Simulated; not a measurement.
This run on ReB2 needs a look.

input.yaml

```yaml
crystal:
  lattice:
    - [2.9, 0.0, 0.0]
    - [-1.45, 2.511473671, 0.0]
    - [0.0, 0.0, 7.478]
  atoms:
    - { symbol: Re, position: [0.6666666667, 0.3333333333, 0.75] }
    - { symbol: Re, position: [0.3333333333, 0.6666666667, 0.25] }
    - { symbol: B, position: [0.6666666667, 0.3333333333, 0.452] }
    - { symbol: B, position: [0.3333333333, 0.6666666667, 0.952] }
    - { symbol: B, position: [0.6666666667, 0.3333333333, 0.048] }
    - { symbol: B, position: [0.3333333333, 0.6666666667, 0.548] }
hamiltonian:
  xc: r2scan
  pseudopotentials: { kind: paw }
kpoints:
  mp_grid: { grid: [11, 11, 4] }
scf:
  max_iter: 80
output:
  forces: true
  stress: true
  eigenvalues: true
relax:
  f_tol: 0.01
  max_steps: 40
  cell: { stress_tol: 0.05 }
```

Potentials or basis: built-in PAW.

Launch:

```console
$ dft run input.yaml --threads 2 --pin off --max-ram 5632MiB --backend cpu --events-out ev --progress --plain --runs-dir out
```

Output:

```text
Error: YAML parse error: `scf.occupations.method` is required: fixed only where the cell keeps a band gap throughout the run, explicit beside scf.occupations.values (under evaluate: without them), else a smearing such as fermi_dirac (scf.occupations.width is optional; its entry in the input reference gives the default)
```

**Question.** Diagnose the run.

**Answer.** The program refused the input. The input holds a flaw that was put in on purpose: no occupation method (scf.occupations = left out).

A sound run on the same cell differs in these lines of the main input:
```diff
@@ -19 +19 @@
-  max_iter: 80
+  occupations: { method: fermi_dirac, width: 0.05 }
```
